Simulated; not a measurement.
Set up this calculation, as the native input.

| Item | Value |
| --- | --- |
| Task | elastic constants |
| Functional | PBEsol |
| Potentials or basis | built-in PAW |
| Cutoff | 420 eV (not typed: the program's choice for these potentials) |
| k mesh | 8 × 8 × 4 |
| Occupations | fermi-dirac, width 0.05 eV |
| Spin | no spin polarisation |
| Atoms under strain | clamped |

TiAg:

```
Ag Ti
1.0
     2.90381    0.00000    0.00000
     0.00000    2.90381    0.00000
     0.00000    0.00000    8.13270
Ag Ti
2 2
Direct
  0.50000 0.00000 0.62675
  0.00000 0.50000 0.37325
  0.50000 0.00000 0.11651
  0.00000 0.50000 0.88349
```

The cell comes from a database or a generator and needn't be the stable form of this composition.

These files were run (other wordings do the same):

input.yaml

```yaml
crystal:
  lattice:
    - [2.90381219, 0.0, 0.0]
    - [0.0, 2.90381219, 0.0]
    - [0.0, 0.0, 8.13270293]
  atoms:
    - { symbol: Ag, position: [0.5, 0.0, 0.6267486] }
    - { symbol: Ag, position: [0.0, 0.5, 0.3732514] }
    - { symbol: Ti, position: [0.5, 0.0, 0.116512] }
    - { symbol: Ti, position: [0.0, 0.5, 0.883488] }
hamiltonian:
  xc: pbesol
  pseudopotentials: { kind: paw }
kpoints:
  mp_grid: { grid: [8, 8, 4] }
scf:
  occupations: { method: fermi_dirac, width: 0.05 }
output:
  forces: true
  stress: true
elastic:
  mode: clamped_ion
  stencil: two_point
```

Potentials or basis: built-in PAW.

The run is started by

```console
$ dft run input.yaml --threads 2 --pin off --max-ram 5632MiB --backend cpu --events-out ev --progress --plain --runs-dir out
```

It gave:

```yaml
Pressure: -3.5 GPa
Largest_force: 0.019 eV/Å
Band_gap_on_the_k_mesh: none (metal or under the smearing width)
Voigt_bulk_modulus: 108 GPa
```

Caveat: the cell is more than 3 GPa from zero pressure, which shifts response properties; elastic constants of metals need much finer meshes, so these are rough; the PAW data sets come from PBE, with cores solved anew for the run's functional, which leaves a small shift of forces and pressure.

Wall time 48 s on 2 threads of Arm Neoverse V1 (shared host), peak memory 0.51 GiB.
